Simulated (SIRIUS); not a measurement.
GaSe, 4 atoms in the cell. Symmetry: R3m, No. 160, trigonal system. The conventional cell has a = 3.774 Å, b = 3.774 Å, c = 26.114 Å, α = 90.00°, β = 90.00°, γ = 120.00°. Around Se (site symmetry 3m) lie 3 Ga at 2.47 Å. Se (site symmetry 3m) has 3 Ga at 2.47 Å as nearest neighbours. Ga (site symmetry 3m) has 1 Ga at 2.44 Å and 3 Se at 2.47 Å as nearest neighbours. Ga (site symmetry 3m) is surrounded by 1 Ga at 2.44 Å and 3 Se at 2.47 Å. Measurements of this composition are mostly on another form, of space group No. 187.

```yaml
Program: SIRIUS 7.12.0
Task: single point
Functional: PBEsol
Potentials_or_basis: PseudoDojo 0.4.1 PBEsol standard (scalar relativistic)
Cutoff: 1177 eV
Density_cutoff: 4707 eV
k_mesh: 8 × 8 × 8
Occupations: fermi-dirac, width 0.05 eV
Spin: no spin polarisation
Libxc_names: "[\"XC_GGA_X_PBE_SOL\", \"XC_GGA_C_PBE_SOL\"]"
Energy_tol: 1e-08 Ha
Density_tol: 1e-06
Mixer: anderson
Mixing_beta: 0.7
Max_scf: 100
Radial_cutoff_for_the_potentials'_integrals: 6.5 bohr
```

Potentials or basis: PseudoDojo 0.4.1 PBEsol standard (scalar relativistic).

Launch:

```sh
$ upf_to_json Ga.upf
$ upf_to_json Se.upf
$ OMP_NUM_THREADS=4 sirius.scf --input=sirius.json --output=out.json --task=0
```

Hardware: 4 threads of Intel(R) Xeon(R) Platinum 8488C (Sapphire Rapids), with other jobs on the host.

Problem. Estimate the wall time of this run.

Solution. Run time: 15 min on 4 threads of Intel(R) Xeon(R) Platinum 8488C (Sapphire Rapids), on a shared host, peak memory 2.4 GiB. Counts: scf iterations 14, k points 65, plane waves 9841, bands 40.
